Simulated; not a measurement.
CsCdF3: what changed settings do

All trials start from this input:

```yaml
crystal:
  lattice:
    - [4.48681068, 0.0, 0.0]
    - [0.0, 4.48681068, 0.0]
    - [0.0, 0.0, 4.48681068]
  atoms:
    - { symbol: Cs, position: [0.0, 0.0, 0.0] }
    - { symbol: Cd, position: [0.5, 0.5, 0.5] }
    - { symbol: F, position: [0.0, 0.5, 0.5] }
    - { symbol: F, position: [0.5, 0.0, 0.5] }
    - { symbol: F, position: [0.5, 0.5, 0.0] }
basis:
  ecutwfc: 420
kpoints:
  mp_grid: { grid: [4, 4, 4] }
hamiltonian:
  xc: pbe
scf:
  occupations: { method: gaussian, width: 0.1 }
output:
  forces: true
  stress: true
  eigenvalues: true
```

Command:

```bash
dft run input.yaml --threads 1 --pin off --max-ram 1331MiB --backend cpu --events-out ev --progress --plain --runs-dir out
```

The run converges in 6 SCF iterations on 10 irreducible k-points: pressure 2.64 GPa, gap on the sampled k-points 3.37 eV.

These settings were drawn at random to show what each does; none of the numbers is a converged property of the crystal. Each trial's input is given as a difference from the reference's; energies are extrapolated to zero smearing where there is one, and pressure is positive in compression. Charged cells sit in a uniform background, and their pressures hang on that convention.

Trial 1:

```diff
 basis:
-  ecutwfc: 420
+  ecutwfc: 280
+  ecutrho_ratio: 4
 hamiltonian:
-  xc: pbe
+  xc: revpbe
```

The run converges in 8 SCF iterations on 10 irreducible k-points: pressure 4.89 GPa, gap on the sampled k-points 3.59 eV. It warns that the cutoff lies under the recommended one, 420 eV for these potentials.

Trial 2:

```diff
+total_charge: -2
 kpoints:
-  mp_grid: { grid: [4, 4, 4] }
+  mp_grid: { grid: [2, 2, 2] }
```

The run converges in 11 SCF iterations on 4 irreducible k-points: pressure 10.90 GPa (with the neutralising background of the charged cell), no gap.

Trial 3:

```diff
 kpoints:
-  mp_grid: { grid: [4, 4, 4] }
+  mp_grid: { kspacing: 0.86 }
 hamiltonian:
+  dispersion: d3bjatm
 scf:
+  n_extra_bands: 12
```

The run converges in 6 SCF iterations on 4 irreducible k-points: pressure 1.59 GPa, gap on the sampled k-points 3.37 eV.

Trial 4:

```diff
 kpoints:
-  mp_grid: { grid: [4, 4, 4] }
+  mp_grid: { grid: [4, 2, 1] }
```

The run converges in 8 SCF iterations on 6 irreducible k-points: energy 43.0 meV per atom below the reference, pressure 0.99 GPa, gap on the sampled k-points 3.54 eV. It warns that the mesh lowers the symmetry.

Trial 5:

```diff
 crystal:
   lattice:
-    - [4.48681068, 0.0, 0.0]
-    - [0.0, 4.48681068, 0.0]
-    - [0.0, 0.0, 4.48681068]
+    - [4.6767641475, -0.1744420646, -0.2457485441]
+    - [-0.1744420646, 4.2766085094, 0.1754413096]
+    - [-0.2457485441, 0.1754413096, 4.1641331143]
 basis:
-  ecutwfc: 420
+  ecutwfc: "0.4 keV"
 kpoints:
-  mp_grid: { grid: [4, 4, 4] }
+  mp_grid: { kspacing: 1.0 }
 scf:
+  mixing: { algorithm: broyden, beta: 0.85, ndim: 1 }
+  max_iter: 73
 output:
+  dos: {}
```

The program refuses the input:

```text
Error: YAML parse error: error: line 13 column 12: unknown unit factor `keV`
```

Next try, with these keys changed back:

```diff
 basis:
-  ecutwfc: "0.4 keV"
+  ecutwfc: 420
```

The run converges in 8 SCF iterations on 8 irreducible k-points: energy 125 meV per atom above the reference, pressure 11.17 GPa, gap on the sampled k-points 3.19 eV.

Trial 6:

```diff
 basis:
-  ecutwfc: 420
+  ecutwfc: 160
 hamiltonian:
-  xc: pbe
+  xc: lda
 scf:
+  lower_state_search: "off"
+  mixing: { algorithm: anderson, beta: 0.059 }
+  initial_density: { chi_scale: 0, normalization: atom }
+  max_iter: 70
```

The run converges in 15 SCF iterations on 10 irreducible k-points: pressure 11.64 GPa (unreliable at so low a cutoff), no gap. It warns that the cutoff lies under the recommended one, 420 eV for these potentials.

Wall time of the runs with 5 atoms in the input, where recorded: PBE+D3(BJ)+ATM single point, 4.2 s; LDA single point, 4.3 s; revPBE single point, 4.5 s; PBE single point (4 runs), 4.2 to 5.7 s each. They ran on one thread (processor not recorded). Each time covers all that its run computed. The program was a development build.
